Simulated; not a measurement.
# InHO2: the gap from level to level

A database entry relaxed whole under r2SCAN at zero pressure (Pmn2_1, No. 31):

```
In H O
1.0
     3.29493    0.00000    0.00000
     0.00000    4.60246    0.00000
     0.00000    0.00000    5.29495
In H O
2 2 4
Direct
  0.00000 0.72601 0.00094
  0.50000 0.27399 0.50094
  0.00000 0.80647 0.47832
  0.50000 0.19353 0.97832
  0.00000 0.98417 0.36325
  0.50000 0.01583 0.86325
  0.00000 0.52185 0.63949
  0.50000 0.47815 0.13949
```

Its volume is 10.04 Å³ an atom, +2.4 % against the entry's 9.80, a cell as deposited in COD (1970).

Single points on this cell with plane-wave PAW DFT (r2SCAN 500 eV, hybrids 420 eV; fermi-dirac occupations of width 0.020 eV; no moments): r2SCAN on a 8×6×6 Γ-centred mesh; r2SCAN with spin-orbit coupling on a 6×4×4 Γ-centred mesh; HSE06 on a 4×4×4 Γ-centred mesh; PBE0 on a 4×4×4 Γ-centred mesh.

Q: How do gap, pressure and charges move from level to level?

A: The runs give:

| level | gap (eV), or kind | pressure (GPa) | Bader charge of In (e) | Bader charge of H (e) | Bader charge of O (e) |
| --- | --- | --- | --- | --- | --- |
| r2SCAN | 2.55 | 0.0 | +1.98 | +0.62 | -1.30 |
| r2SCAN with spin-orbit coupling | 2.55 | 0.0 | +1.98 | +0.62 | -1.30 |
| HSE06 | 3.53 | -0.8 | +1.99 | +0.63 | -1.31 |
| PBE0 | 4.24 | -0.9 | +1.99 | +0.64 | -1.31 |

Under r2SCAN the gap is 2.55 eV, over mesh and band path. HSE06 moves it by +0.98 eV and PBE0 by +1.69 eV; PBE0 keeps its exact exchange at long range, which widens the gap over HSE06's by 0.71 eV on their common mesh. Spin-orbit coupling moves the r2SCAN gap by +0.00 eV.

Caveats: the relaxation kept the start's symmetry; HSE06 is read on its mesh and at the zone's corners, PBE0 on its mesh alone; hybrid pressures are good to a few tenths of a GPa; pressure is positive in compression.

Time and hardware: 5 timed runs behind this (inputs of 8 atoms) took 1.7 to 3.3 min of wall time each (median 2.4 min), on 2 threads of Arm Neoverse V1. Launch command: `dft run input.yaml --threads 2 --pin off --max-ram 5632MiB --backend cpu --events-out ev --progress --plain --runs-dir out`. The hosts were shared with other jobs. The program was a development build.
